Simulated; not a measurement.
**TlF: energy and pressure over a range of volumes**

The task here is to estimate one member of a computed series from the others.

Method: DFT PBE, scalar-relativistic.

## The structure to begin with

The structure is orthorhombic, space group Fmmm (No. 69). Conventional cell: a = 5.180 Å, b = 5.495 Å, c = 6.080 Å, α = 90.00°, β = 90.00°, γ = 90.00°. Tl (site symmetry mmm) has 4 F at 2.59 to 2.75 Å as nearest neighbours. Around F (site symmetry mmm) lie 4 Tl at 2.59 to 2.75 Å.

Coordinates:

```
CELL_PARAMETERS angstrom
0.00000 2.74750 3.04000
2.59000 0.00000 3.04000
2.59000 2.74750 0.00000
ATOMIC_POSITIONS crystal
Tl 0.00000 0.00000 0.00000
F 0.50000 0.50000 0.50000
```

Structure: COD 1010462, as refined from experiment and not relaxed.

Atoms are numbered in the order of the input: Tl1, F2.

The first run:

input.yaml reads:

```yaml
crystal:
  lattice:
    - [0.0, 2.69188995, 2.9784696808]
    - [2.5375777872, 0.0, 2.9784696808]
    - [2.5375777872, 2.69188995, 0.0]
  atoms:
    - { symbol: Tl, position: [0.0, 0.0, 0.0] }
    - { symbol: F, position: [0.5, 0.5, 0.5] }
kpoints:
  mp_grid: { grid: [9, 9, 9] }
scf:
  occupations: { method: fermi_dirac, width: 0.03 }
hamiltonian:
  xc: pbe
  pseudopotentials: { kind: all_electron, lapw: { basis_error: 0.0005 } }
output:
  forces: true
  stress: true
  eigenvalues: true
```

Among the steps run: Volume × 0.9405, LAPW; Volume × 0.9405, PAW; Volume × 0.9405, crystal datasets; Volume × 0.98, LAPW; Volume × 0.98, PAW; Volume × 1.02, LAPW; Volume × 1.02, PAW; Volume × 1.06, LAPW; Volume × 1.06, PAW; Volume × 1.06, crystal datasets.

One table of the session follows, with a row left open; its other results are not shown here.

It belongs to the step «Fits». 

```
          method  volume (Å³/atom)  pressure (GPa)  gap on the k mesh (eV)
            LAPW            20.346            7.06                    2.05
            LAPW            21.200            4.78                    2.20
            LAPW            21.633            3.80                    2.27
            LAPW            22.065               ?                       ?
            LAPW            22.931            1.43                    2.44
             PAW            20.346            7.07                    2.05
             PAW            21.200            4.79                    2.20
             PAW            21.633            3.81                    2.27
             PAW            22.065            2.93                    2.33
             PAW            22.931            1.44                    2.44
crystal datasets            20.346            7.06                    2.05
crystal datasets            21.633            3.80                    2.27
crystal datasets            22.931            1.43                    2.44
```

Q: Estimate the row for LAPW, 22.065 from the others.

The run gave: pressure (GPa): 2.92; gap on the k mesh (eV): 2.33. In the column «pressure (GPa)» it lies between PAW, 22.931 (1.44) and PAW, 22.065 (2.93).

Limits of these values: Warnings in the runs' records: gradients without spin orbit, crystal datasets made.

Cost: 13 timed runs behind this (inputs of 2 atoms) took 3.7 s to 2.9 min of wall time each (median 31 s), on one thread (processor not recorded). The program was a development build.
